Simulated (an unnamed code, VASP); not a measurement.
**Cross-check of Mg36H (interstitial H in hcp Mg, hop from a tetrahedral to the next octahedral site) between VASP and the unnamed code**

Aim: how closely do two programs agree when they are given the same cell, functional and k mesh? The unnamed-code run is a path of several images between two structures; VASP solves one of them, and the two are compared there.

Program: the unnamed code. Level of theory: plane waves, with VASP 6.6.1 beside it; PBE with D3(BJ). Results are calculated unless marked as measured.

## (1) Starting point

The cell holds 37 atoms: 36 Mg and 1 H. Cell: a = 9.391 Å, b = 9.391 Å, c = 10.239 Å, α = 90.0°, β = 90.0°, γ = 120.0°. It derives from Mg (Mg (P6_3/mmc)). Nearest the centre at fractional (0.444, 0.556, 0.437): H37 at 0.07 Å, Mg19 at 1.94 Å, Mg22 at 1.98 Å, Mg6 at 1.98 Å, Mg18 at 1.98 Å, Mg17 at 3.25 Å, Mg10 at 3.67 Å, Mg34 at 3.67 Å.

## (2) the unnamed code: path of images, PBE with D3(BJ)

The unnamed code runs on its default PAW (the set named soft_2) files.

A single point takes one fixed geometry, so differences don't come from the geometry; what else differs is listed under the comparison.

Input file input.yaml:

```yaml
crystal:
  lattice:
    - [9.39090146, 0.0, 0.0]
    - [-4.69545073, 8.13275923, 0.0]
    - [0.0, 0.0, 10.23901534]
  atoms:
    - { symbol: Mg, position: [0.111751238, 0.222584394, 0.125541827] }
    - { symbol: Mg, position: [0.221953698, 0.110574062, 0.375778774] }
    - { symbol: Mg, position: [0.11084099, 0.221746602, 0.625794422] }
    - { symbol: Mg, position: [0.221892939, 0.110452545, 0.875971333] }
    - { symbol: Mg, position: [0.111751238, 0.55583351, 0.125541827] }
    - { symbol: Mg, position: [0.214237676, 0.440452171, 0.37343897] }
    - { symbol: Mg, position: [0.11084099, 0.555761055, 0.625794422] }
    - { symbol: Mg, position: [0.222041409, 0.444354038, 0.874298443] }
    - { symbol: Mg, position: [0.111111111, 0.888888889, 0.125023419] }
    - { symbol: Mg, position: [0.221953698, 0.778046302, 0.375778774] }
    - { symbol: Mg, position: [0.111111111, 0.888888889, 0.625810179] }
    - { symbol: Mg, position: [0.221892939, 0.778107061, 0.875971333] }
    - { symbol: Mg, position: [0.44416649, 0.222584394, 0.125541827] }
    - { symbol: Mg, position: [0.554969287, 0.110817977, 0.375634282] }
    - { symbol: Mg, position: [0.444238945, 0.221746602, 0.625794422] }
    - { symbol: Mg, position: [0.556825652, 0.11174616, 0.87526738] }
    - { symbol: Mg, position: [0.444444444, 0.555555556, 0.119603621] }
    - { symbol: Mg, position: [0.559547829, 0.440452171, 0.37343897] }
    - { symbol: Mg, position: [0.444444444, 0.555555556, 0.626924455] }
    - { symbol: Mg, position: [0.555645962, 0.444354038, 0.874298443] }
    - { symbol: Mg, position: [0.44416649, 0.888248762, 0.125541827] }
    - { symbol: Mg, position: [0.559547829, 0.785762324, 0.37343897] }
    - { symbol: Mg, position: [0.444238945, 0.88915901, 0.625794422] }
    - { symbol: Mg, position: [0.555645962, 0.777958591, 0.874298443] }
    - { symbol: Mg, position: [0.777777778, 0.222222222, 0.125760408] }
    - { symbol: Mg, position: [0.889182023, 0.110817977, 0.375634282] }
    - { symbol: Mg, position: [0.777777778, 0.222222222, 0.624538799] }
    - { symbol: Mg, position: [0.88825384, 0.11174616, 0.87526738] }
    - { symbol: Mg, position: [0.777415606, 0.55583351, 0.125541827] }
    - { symbol: Mg, position: [0.889182023, 0.445030713, 0.375634282] }
    - { symbol: Mg, position: [0.778253398, 0.555761055, 0.625794422] }
    - { symbol: Mg, position: [0.88825384, 0.443174348, 0.87526738] }
    - { symbol: Mg, position: [0.777415606, 0.888248762, 0.125541827] }
    - { symbol: Mg, position: [0.889425938, 0.778046302, 0.375778774] }
    - { symbol: Mg, position: [0.778253398, 0.88915901, 0.625794422] }
    - { symbol: Mg, position: [0.889547455, 0.778107061, 0.875971333] }
    - { symbol: H, position: [0.444444444, 0.555555556, 0.430654084] }
basis:
  ecutwfc: 420
  xc_grid: 2
hamiltonian:
  xc: pbe
  dispersion: d3bj
kpoints:
  mp_grid: { grid: [3, 3, 3] }
scf:
  occupations: { method: methfessel_paxton, width: 0.1 }
  max_iter: 120
output:
  forces: true
neb:
  images: 3
  f_tol: 0.04
  climbing: true
  initial_path: idpp
  max_iterations: 45
  order_check: false
  final_atoms:
    - { symbol: Mg, position: [0.1118197, 0.222557879, 0.126081351] }
    - { symbol: Mg, position: [0.221662788, 0.109992243, 0.37446033] }
    - { symbol: Mg, position: [0.110004668, 0.221650363, 0.6262395] }
    - { symbol: Mg, position: [0.222570304, 0.111807275, 0.874618479] }
    - { symbol: Mg, position: [0.110838324, 0.555791068, 0.12465176] }
    - { symbol: Mg, position: [0.221662788, 0.444966604, 0.37446033] }
    - { symbol: Mg, position: [0.111020627, 0.555608765, 0.625119616] }
    - { symbol: Mg, position: [0.222570304, 0.444059088, 0.874618479] }
    - { symbol: Mg, position: [0.110838324, 0.888343315, 0.12465176] }
    - { symbol: Mg, position: [0.221971916, 0.777633988, 0.375475091] }
    - { symbol: Mg, position: [0.111020627, 0.888707921, 0.625119616] }
    - { symbol: Mg, position: [0.222181888, 0.777738973, 0.874872076] }
    - { symbol: Mg, position: [0.444071513, 0.222557879, 0.126081351] }
    - { symbol: Mg, position: [0.55562119, 0.111008202, 0.375580214] }
    - { symbol: Mg, position: [0.444979029, 0.221650363, 0.6262395] }
    - { symbol: Mg, position: [0.555803493, 0.1108259, 0.87604807] }
    - { symbol: Mg, position: [0.444071513, 0.554809692, 0.126081351] }
    - { symbol: Mg, position: [0.556637149, 0.444966604, 0.37446033] }
    - { symbol: Mg, position: [0.444979029, 0.556624724, 0.6262395] }
    - { symbol: Mg, position: [0.554822117, 0.444059088, 0.874618479] }
    - { symbol: Mg, position: [0.444459929, 0.888877994, 0.125827754] }
    - { symbol: Mg, position: [0.55562119, 0.777909046, 0.375580214] }
    - { symbol: Mg, position: [0.444669901, 0.88898298, 0.625224739] }
    - { symbol: Mg, position: [0.555803493, 0.778273652, 0.87604807] }
    - { symbol: Mg, position: [0.777751398, 0.222169463, 0.125827754] }
    - { symbol: Mg, position: [0.888720346, 0.111008202, 0.375580214] }
    - { symbol: Mg, position: [0.777646412, 0.221959492, 0.625224739] }
    - { symbol: Mg, position: [0.88835574, 0.1108259, 0.87604807] }
    - { symbol: Mg, position: [0.778286077, 0.555791068, 0.12465176] }
    - { symbol: Mg, position: [0.888995405, 0.444657476, 0.375475091] }
    - { symbol: Mg, position: [0.777921471, 0.555608765, 0.625119616] }
    - { symbol: Mg, position: [0.888890419, 0.444447504, 0.874872076] }
    - { symbol: Mg, position: [0.777751398, 0.888877994, 0.125827754] }
    - { symbol: Mg, position: [0.888995405, 0.777633988, 0.375475091] }
    - { symbol: Mg, position: [0.777646412, 0.88898298, 0.625224739] }
    - { symbol: Mg, position: [0.888890419, 0.777738973, 0.874872076] }
    - { symbol: H, position: [0.333320909, 0.333308484, 0.500349915] }
```

The run is started by

```
dft run input.yaml --threads 4 --pin off --max-ram 7536MiB --backend cpu --events-out ev --progress --plain --runs-dir out
```

Numbers of over 12 decimals in the logs are rounded to 6 here.

Log:

```text
Warning: neb: disabling space-group detection — the band's intermediate images generally break the endpoint symmetry, so no spatial operation reduces the k-mesh or symmetrises the density, except that a semilocal band can use its path's symmetry ahead of convergence; time reversal is kept, so that k and −k are solved as one point where they differ and the mesh holds both, and exact exchange and, on two spinor compone [...]
Engine: dft, aarch64-unknown-linux-gnu
Pseudopotentials: kind: paw
Pseudopotential: Mg, paw, valence charge 10, recommended cutoff 420 eV (normal), Mg.paw
Pseudopotential: H, paw, valence charge 1, recommended cutoff 420 eV (normal), H.paw
Functional definition: PBE
  parameter kappa = 0.804
  parameter beta = 0.066725
  exchange = pbe_x(kappa = kappa, mu = beta*pi^2/3)
  correlation = pbe_c(beta = beta)
NEB image 0
Crystal: 37 atoms, lattice volume = 781.994 Å³
Basis set: ecut = 420 eV, 15263 PW (Γ), exchange–correlation on 128×128×144 points (8 copies of the dense FFT grid, shifted against one another)
Bands: 218, of which v1, the nominal top of the filled ones, is band 181 counted from 1 (180 counted from 0)
Symmetry: 1 space group operations
k-points: 14 of 27 (time reversal used)
Non-local potential: Mg, projectors of the file, l = 0: 3, l = 1: 2, l = 2: 1
Non-local potential: H, projectors of the file, l = 0: 2, l = 1: 1
PAW form: soft (Blöchl's): semilocal exchange-correlation on the pseudo side does not see the compensation charge
PAW one-centre angular grid: Mg, 110 points (default); XC on 64 Gauss nodes
PAW one-centre angular grid: H, 110 points (default); XC on 64 Gauss nodes
Initial density: superposition of atomic densities (neutral atoms: chi_scale 0, normalization atom), corrected by the library's trained network
Initial wavefunctions: pseudopotential atomic-orbital guess
Functional: x = pbe(κ = 0.804, μ = 0.219515), c = pbe(β = 0.066725)
SCF iter   1: F=—  HF=-69283.089940 eV  |F-HF|=—  |Δ(HF+E_count)|=         —  Δρ=9.89e-4  dr2=1.78e-2  ethr=1.77e-3  ⟨swp⟩=9.0  Hψ=14015  notcnv=0  defer=32
preconditioner: auto → Resta (q_TF=auto, 2.399 Å⁻¹)  ε∞=5.8  [insulator: Δε(μ)=0.093 eV  Ē_g=5.159 eV  σ=0.100 eV  W_gap=0.65  n_scr=198 (ndim 8)  ℏωp=11.3 eV  f_vac=0.000  D(μ)=13.39/eV (n_scr^D=70)  ε∞_Penn≈5.8]
SCF iter   2: F=—  HF=-69283.090132 eV  |F-HF|=—  |Δ(HF+E_count)|=   1.92e-4  S|Δr|=    0.00e0  Δρ=6.38e-4  dr2=5.11e-3  ethr=4.92e-6  ⟨swp⟩=2.1  Hψ=3816  notcnv=0  defer=38
SCF iter   3: F=—  HF=-69283.089779 eV  |F-HF|=—  |Δ(HF+E_count)|=   3.52e-4  S|Δr|=    0.00e0  Δρ=2.75e-4  dr2=1.74e-3  ethr=1.42e-6  ⟨swp⟩=2.0  Hψ=3119  notcnv=0  defer=38
SCF iter   4: F=—  HF=-69283.089613 eV  |F-HF|=—  |Δ(HF+E_count)|=   1.66e-4  S|Δr|=    0.00e0  Δρ=3.17e-5  dr2=3.17e-5  ethr=4.81e-7  ⟨swp⟩=2.0  Hψ=3119  notcnv=0  defer=38
SCF iter   5: F=—  HF=-69283.089772 eV  |F-HF|=—  |Δ(HF+E_count)|=   1.59e-4  S|Δr|=    0.00e0  Δρ=9.80e-6  dr2=3.12e-6  ethr=8.77e-9  ⟨swp⟩=2.1  Hψ=3167  notcnv=0  defer=38
SCF iter   6: F=—  HF=-69283.089772 eV  |F-HF|=—  |Δ(HF+E_count)|=   2.85e-7  S|Δr|=    0.00e0  Δρ=3.16e-6  dr2=6.83e-7  ethr=8.65e-10  ⟨swp⟩=2.0  Hψ=3069  notcnv=0  defer=38
SCF iter   7: F=-69283.089772 eV  HF=-69283.089772 eV  |F-HF|=7.11e-8  |Δ(HF+E_count)|=   5.79e-8  S|Δr|=    0.00e0  Δρ=1.25e-6  dr2=8.44e-8  ethr=2.77e-11  ⟨swp⟩=2.4  Hψ=8720  notcnv=0
SCF 1 converged in 7 iterations: F = -69283.089772 eV  dr2 = 8.44e-8
  greatest PAW one-centre occupation: 1.000 electrons in one spin orbital (limit 2), on the Mg atom at site 16 (counted from 0), in its partial waves of l = 0
NSCF: frozen V_eff on 14 k-points
NEB image 4
SCF iter   1: F=—  HF=-69283.009538 eV  |F-HF|=—  |Δ(HF+E_count)|=         —  Δρ=8.65e-4  dr2=8.68e-3  ethr=1.77e-3  ⟨swp⟩=9.1  Hψ=14476  notcnv=0  defer=27
preconditioner: auto → Resta (q_TF=auto, 2.399 Å⁻¹)  ε∞=5.9  [insulator: Δε(μ)=0.087 eV  Ē_g=5.150 eV  σ=0.100 eV  W_gap=0.62  n_scr=198 (ndim 8)  ℏωp=11.3 eV  f_vac=0.000  D(μ)=13.02/eV (n_scr^D=70)  ε∞_Penn≈5.9]
SCF iter   2: F=—  HF=-69283.010377 eV  |F-HF|=—  |Δ(HF+E_count)|=   8.38e-4  S|Δr|=    0.00e0  Δρ=5.58e-4  dr2=3.31e-3  ethr=2.41e-6  ⟨swp⟩=2.0  Hψ=3903  notcnv=0  defer=31
SCF iter   3: F=—  HF=-69283.010338 eV  |F-HF|=—  |Δ(HF+E_count)|=   3.88e-5  S|Δr|=    0.00e0  Δρ=1.12e-4  dr2=6.93e-4  ethr=9.18e-7  ⟨swp⟩=2.0  Hψ=3160  notcnv=0  defer=31
[...]
k-point 2: bands = [... 177 lower, 5.7685, 5.8443, 5.9250, 6.1953, 6.3397, 6.4050, 6.4378, 6.4773, ... 33 higher]
  k-point 13: bands = [... 177 lower, 5.8259, 5.8513, 5.8646, 5.9419, 6.3459, 6.6341, 6.6971, 6.7738, ... 33 higher]
this run last wrote the band of iteration 4 to <dir>
--- NEB band (5 images, 4 band iterations, 91 SCF iterations) ---
  forward barrier  = 0.227243 eV
  backward barrier = 0.147861 eV
  lagrangian_above_aufbau_ev (what the smearing adds, to first order; not taken off the barriers): saddle image +0.005153 eV, end points +0.005478 and +0.005024 eV
  climbing image's point = of an order that was not read
  energies are F+E_penalty+E_count in eV, relative to image 0
  image     s (Å)  Δ vs image 0  max|band force component| (eV/Å)
      0    0.0000      0.000000                                 —
      1    0.4702      0.125309                          8.506e-3
  *   2    0.9406      0.227243                          1.713e-2
      3    1.4523      0.148081                          1.201e-2
      4    1.9641      0.079382                                 —
  climbing-image geometry (image 2):
  cell:  # Å, volume = 781.9939 Å³
    - [9.39090146, 0.0, 0.0]
    - [-4.69545073, 8.13275923, 0.0]
    - [0.0, 0.0, 10.23901534]
  atoms:
    - { symbol: Mg, position: [0.111903, 0.222428, 0.125336] }
    - { symbol: Mg, position: [0.220934, 0.108580, 0.374586] }
    - { symbol: Mg, position: [0.108586, 0.220401, 0.626637] }
    - { symbol: Mg, position: [0.222009, 0.110710, 0.875558] }
    - { symbol: Mg, position: [0.110927, 0.555634, 0.123601] }
    - { symbol: Mg, position: [0.215087, 0.442871, 0.370987] }
    - { symbol: Mg, position: [0.110013, 0.555127, 0.625862] }
    - { symbol: Mg, position: [0.221574, 0.443592, 0.874948] }
    - { symbol: Mg, position: [0.110482, 0.887479, 0.124711] }
    - { symbol: Mg, position: [0.221890, 0.776017, 0.375555] }
    - { symbol: Mg, position: [0.111351, 0.889172, 0.624591] }
    - { symbol: Mg, position: [0.221768, 0.778077, 0.875202] }
    - { symbol: Mg, position: [0.443750, 0.222356, 0.124829] }
    - { symbol: Mg, position: [0.554925, 0.111382, 0.375925] }
    - { symbol: Mg, position: [0.444635, 0.221264, 0.625980] }
    - { symbol: Mg, position: [0.555923, 0.110823, 0.875699] }
    - { symbol: Mg, position: [0.444718, 0.556202, 0.123049] }
    - { symbol: Mg, position: [0.562283, 0.443093, 0.369492] }
    - { symbol: Mg, position: [0.446135, 0.560308, 0.633293] }
    - { symbol: Mg, position: [0.555421, 0.443861, 0.874330] }
    - { symbol: Mg, position: [0.443962, 0.889432, 0.126053] }
    - { symbol: Mg, position: [0.557112, 0.780744, 0.374722] }
    - { symbol: Mg, position: [0.443896, 0.887960, 0.625345] }
    - { symbol: Mg, position: [0.556359, 0.779377, 0.878133] }
[...]
- { symbol: Mg, position: [0.778397, 0.555896, 0.122997] }
    - { symbol: Mg, position: [0.888945, 0.444308, 0.375299] }
    - { symbol: Mg, position: [0.778490, 0.555429, 0.625771] }
    - { symbol: Mg, position: [0.888339, 0.443283, 0.874552] }
    - { symbol: Mg, position: [0.778891, 0.889438, 0.126156] }
    - { symbol: Mg, position: [0.887862, 0.776297, 0.375514] }
    - { symbol: Mg, position: [0.776928, 0.887630, 0.625381] }
    - { symbol: Mg, position: [0.889797, 0.778330, 0.875070] }
    - { symbol: H, position: [0.393587, 0.451597, 0.467526] }
```

Wall time 13 min (4 threads of Arm Neoverse V2, shared host); peak memory 6.5 GiB.

Reading the cycles: dr2 is the Hartree energy of the density residual (eV), the measure of convergence; HF is the Harris–Foulkes estimate of the energy, which meets the free energy F at convergence.

## (3) VASP: single point, PBE with D3(BJ), pair 1

The same cell, functional, mesh and smearing now go to VASP, with its own data sets.

Lines of VASP's logs that name or quote its potential files are left out.

Input file INCAR:

```
SYSTEM = Mg36H
PREC = Accurate
ENCUT = 520
EDIFF = 1E-06
NELM = 120
ISMEAR = 1
SIGMA = 0.1
LREAL = Auto
ALGO = Normal
GGA = PE
IVDW = 12
NBANDS = 62
LORBIT = 11
LWAVE = .FALSE.
LCHARG = .FALSE.
ISIF = 2
LASPH = .TRUE.
GGA_COMPAT = .FALSE.
```

Input file POSCAR:

```
Mg36H
1.0
    9.3909014558      0.0000000000      0.0000000000
   -4.6954507279      8.1327592252      0.0000000000
    0.0000000000      0.0000000000     10.2390153442
Mg H
36 1
Direct
    0.1117512409      0.2225843591      0.1255418570
    0.2219536581      0.1105740346      0.3757788098
    0.1108410528      0.2217466361      0.6257944524
    0.2218929161      0.1104525506      0.8759713408
    0.1117512310      0.5558334970      0.1255418570
    0.2142376014      0.4404521148      0.3734389364
    0.1108409819      0.5557610738      0.6257944524
    0.2220413311      0.4443539886      0.8742984261
    0.1111111436      0.8888888506      0.1250234478
    0.2219536587      0.7780462725      0.3757788098
    0.1111111436      0.8888888506      0.6258101765
    0.2218928776      0.7781070145      0.8759713408
    0.4441665063      0.2225843591      0.1255418570
    0.5549693412      0.1108179863      0.3756342647
    0.4442389714      0.2217466361      0.6257944524
    0.5568256504      0.1117462075      0.8752673669
    0.4444444451      0.5555556085      0.1196035907
    0.5595477950      0.4404521148      0.3734389364
    0.4444444451      0.5555556085      0.6269244438
    0.5556459392      0.4443539886      0.8742984261
    0.4441664237      0.8882487235      0.1255418570
    0.5595478158      0.7857623499      0.3734389364
    0.4442389539      0.8891589926      0.6257944524
    0.5556459420      0.7779586023      0.8742984261
    0.7777777915      0.2222222434      0.1257604327
    0.8891819847      0.1108179863      0.3756342647
    0.7777777915      0.2222222434      0.6245387652
    0.8882538967      0.1117462075      0.8752673669
    0.7774155476      0.5558334970      0.1255418570
    0.8891820486      0.4450307577      0.3756342647
    0.7782533735      0.5557610738      0.6257944524
    0.8882538274      0.4431743152      0.8752673669
    0.7774155814      0.8882487235      0.1255418570
    0.8894258954      0.7780462725      0.3757788098
    0.7782534269      0.8891589926      0.6257944524
    0.8895474185      0.7781070145      0.8759713408
    0.4444444451      0.5555556085      0.4306541061
```

Input file KPOINTS:

```
Automatic mesh
0
Gamma
3 3 3
0 0 0
```

PAW data sets: Mg and H (PBE family, release 64).

The run is started by

```
export OMP_NUM_THREADS=4
mpirun -np 1 vasp_std
```

Log:

```text
[banner, memory and clock lines left out]
running    1 mpi-ranks, on    1 nodes
[...]
Offloading initialized ...    1 GPUs detected
[...]
LDA part: xc-table for (Slater+PW92), standard interpolation
 POSCAR, INCAR and KPOINTS ok, starting setup
[...]
entering main loop
       N       E                     dE             d eps       ncg     rms          rms(c)
DAV:   1     0.773984561234E+02    0.77398E+02   -0.21299E+04   868   0.864E+02
DAV:   2    -0.498151418142E+02   -0.12721E+03   -0.11866E+03  1002   0.101E+02
DAV:   3    -0.575877782150E+02   -0.77726E+01   -0.74431E+01  1106   0.194E+01
DAV:   4    -0.577444931042E+02   -0.15671E+00   -0.15546E+00  1040   0.288E+00
[...]
DAV:  12    -0.570824848115E+02   -0.17469E-04   -0.57631E-05  1016   0.178E-02    0.516E-03
DAV:  13    -0.570824861132E+02   -0.13017E-05   -0.28318E-06   920   0.450E-03    0.105E-03
DAV:  14    -0.570824861272E+02   -0.14061E-07   -0.18780E-06   744   0.250E-03
   1 F= -.67982853E+02 E0= -.67989017E+02  d E =0.184929E-01
```

OUTCAR, selected parts (step 3):

```text
 Edisp (eV)  -10.90037

  Total       1.86593     1.86593    -3.32074    -0.00000     0.00000     0.00000
  in kB       3.82297     3.82297    -6.80366    -0.00000     0.00000     0.00000
  external pressure =        0.28 kB  Pullay stress =        0.00 kB

 POSITION                                       TOTAL-FORCE (eV/Angst)
 -----------------------------------------------------------------------------------
      0.00431      1.81022      1.28543        -0.000057      0.000101     -0.000602
      1.56515      0.89927      3.84760         0.000000      0.000057      0.000155
     -0.00030      1.80341      6.40752         0.001224      0.001880     -0.000600
      1.56515      0.89828      8.96908         0.000000      0.000823      0.000026
     -1.56044      4.52046      1.28543         0.000059     -0.000100     -0.000602
     -0.05624      3.58209      3.82365         0.004926      0.002844      0.002505
     -1.56865      4.51987      6.40752         0.002240      0.000120     -0.000600
     -0.00127      3.61382      8.95196        -0.000641     -0.000370      0.000122
     -3.13030      7.22912      1.28012         0.000000     -0.000000     -0.000095
     -1.56893      6.32766      3.84760         0.000049     -0.000028      0.000155
     -3.13030      7.22912      6.40768         0.000000     -0.000000      0.000413
     -1.56979      6.32816      8.96908         0.000713     -0.000412      0.000026
      3.12599      1.81022      1.28543         0.000057      0.000101     -0.000602
      4.69132      0.90126      3.84613         0.000197      0.000114     -0.000452
[...]
-----------------------------------------------------------------------------------
    total drift:                                0.000065     -0.000120     -0.001835

  FREE ENERGIE OF THE ION-ELECTRON SYSTEM (eV)
  ---------------------------------------------------
  free  energy   TOTEN  =       -67.9828529922 eV

  energy  without entropy=      -68.0013459193  energy(sigma->0) =      -67.98901730

[... 2 further parts left out ...]
[key lines of the parts left out:]
E-fermi :   2.7806
```

This run has no spin polarisation. Its electron count is odd, so without a moment it is a metal by construction. Dispersion corrections of this kind ignore metallic screening and tend to overbind metals.

## (4) Side by side

Known differences besides the potentials themselves: the data sets hold 361 valence electrons in the unnamed code (on its default PAW (the set named soft_2) files) and 73 in VASP; the cutoff is 420 eV in the unnamed code and 520 eV in VASP (PREC = Accurate, projectors in real space). Total energies have different zeros and are not compared.

The largest component of a force difference here is 3 meV/Å.

## (5) the unnamed code: path of images, PBE with D3(BJ)

A single point takes one fixed geometry, so differences don't come from the geometry; what else differs is listed under the comparison.

The unnamed-code run is a path of several images between two structures; VASP solves one of them, and the two are compared there.

This is the run of step 2 again, met here at its other cell.

[end of part 1 of 2]

[Lines on the potential files, build, host, timing and source positions are cut from VASP's logs without a mark.]

[Logs are printed without paths, hosts, clocks, repeated set-up lines and the standing remarks that a program may print on its own settings, such as how far it seeks lower states.]

[Hosts, paths, dates, database ids (printed as entryN), source tags and the programs' standing remarks are cut or masked in the printed files.]

[VASP runs that did not converge can be left out without a line of their own.]
